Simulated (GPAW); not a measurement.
# NaWO3 in GPAW: convergence with plane-wave cutoff (eV)

The system is NaWO3.

```
W Na O
1.0
     3.86000    0.00000    0.00000
     0.00000    3.86000    0.00000
     0.00000    0.00000    3.86000
W Na O
1 1 3
Direct
  0.50000 0.50000 0.50000
  0.00000 0.00000 0.00000
  0.50000 0.00000 0.50000
  0.00000 0.50000 0.50000
  0.50000 0.50000 0.00000
```

```yaml
Program: GPAW 26.7.0
Task: convergence study
Functional: PBE
Potentials_or_basis: GPAW PAW data sets (gpaw-data 1.2.1)
Cutoff: 300 eV
Basis: pw
k_mesh: 5 × 5 × 5
Occupations: fermi-dirac, width 0.05 eV
Spin: no spin polarisation
```

These are the settings of the first run; the series varies plane-wave cutoff (eV), with any setting tied to it.

Hardware: 1 thread of Arm Neoverse V2, with other jobs on the host.

```
plane-wave cutoff (eV)  energy less the tightest run, at zero smearing (meV/atom)  pressure (GPa)  SCF cycles  CPU time (s)  peak memory (GiB)
                   300                                                    4267.45         -139.57          10           5.4               0.14
                   350                                                    2218.11          -86.28          10           7.8               0.15
                   400                                                    1090.50          -47.56          10           8.2               0.15
                   500                                                     258.04           -9.21          10           8.7               0.16
                   600                                                      50.45            4.19          10            14               0.17
                   700                                                       7.99            7.98          10            15               0.18
                   800                                                       1.08            8.88          10            19                0.2
                  1000                                                       0.37            9.01          10            26               0.23
                  1200                                                       0.00            9.00          10            27               0.26
```

Against the tightest run, the energy stays within 1 meV/atom from 1000 on; the pressure stays within 0.1 GPa from 1000 on. The tightest run that finished is the yardstick and may itself not be fully converged.

Caveat, for the tightest run too: an odd number of electrons without spin polarisation forces a metal; a magnetic or distorted state may lie lower. Spin-orbit coupling is left out, which matters for the levels of W.
